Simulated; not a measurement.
## ¹⁷O NMR of the central transition in NaH3Se2O6

Cell: a computed structure from the Materials Project (it need not be an observed phase).

Space group P2_1/c (No. 14); a = 4.6900, b = 5.9594, c = 11.2236 Å, β = 110.82°.

```csv
site,Wyckoff,site symmetry,x,y,z
Na,2a,-1,0.0000,0.5000,0.5000
H3,2c,-1,0.0000,0.0000,0.5000
H4,4e,1,0.1992,0.0272,0.8081
Se,4e,1,0.3019,0.5920,0.8439
O13,4e,1,0.5334,0.1554,0.1513
O14,4e,1,0.8476,0.1318,0.5348
O15,4e,1,0.9663,0.6461,0.7014
```

One atom of each set is listed.

All values are calculated (DFT, r2SCAN, plane waves and PAW, scalar-relativistic, 500 eV cutoff, Γ-centred 6×4×3 k-points, Fermi–Dirac smearing 0.02 eV), not measured.

¹⁷O has I = 5/2 and Q = -25.58 mb (Pyykkö 2018); at 28.2 T its Larmor frequency is ν₀ = 162.8 MHz. Only the quadrupole interaction is simulated: positions count from each site's isotropic chemical shift, and J coupling is left out, as are shift anisotropy and dipolar coupling, which fast spinning averages.

Q: What does the ¹⁷O spectrum (fast magic-angle spinning) show for each site?

A: 

| site | first shell | C_Q (MHz) | η | P_Q (MHz) | δ_QIS (ppm) | breadth (kHz) |
| --- | --- | --- | --- | --- | --- | --- |
| O13 | 1 Se at 1.68 Å; also 1 H at 1.60 Å, 2 Na at 2.64–3.34 Å | -9.24 | 0.14 | 9.27 | -19.4 | 7.06 |
| O14 | 1 H at 1.22 Å, 1 Se at 1.76 Å, angle 127°; also 1 Na at 2.38 Å | -8.76 | 0.31 | 8.89 | -17.9 | 6.69 |
| O15 | 1 H at 1.03 Å, 1 Se at 1.83 Å, angle 111°; also 1 Na at 2.48 Å | 7.88 | 0.94 | 8.98 | -18.2 | 6.57 |

δ_QIS = −(ν_Q²/30ν₀²)[I(I+1) − 3/4](1 + η²/3) × 10⁶ ppm with ν_Q = 3|C_Q|/[2I(2I−1)]; it falls as 1/B₀² in ppm, and the breadth as 1/B₀ in kHz.

At O13 V_zz points along its bond to Se (within 2°). At O14 V_zz points along the longer of its two bonds, to Se (within 6°).

At this cell the principal stresses reach 5 GPa in size with r2SCAN, which can matter for small gradients. The largest force is 1.0 eV/Å, so the atoms aren't at the calculated equilibrium and relaxing them would move these values.

A run of the calculation behind this (24 atoms in its input) took 2.6 min (wall time) on one thread of Intel Xeon Platinum 8488C (Sapphire Rapids). Launch command: `dft run input.yaml --threads 1 --pin off --max-ram 2560MiB --backend cpu --events-out ev --progress --plain --runs-dir out`. The host was shared, so the time is rough. The program was a development build.
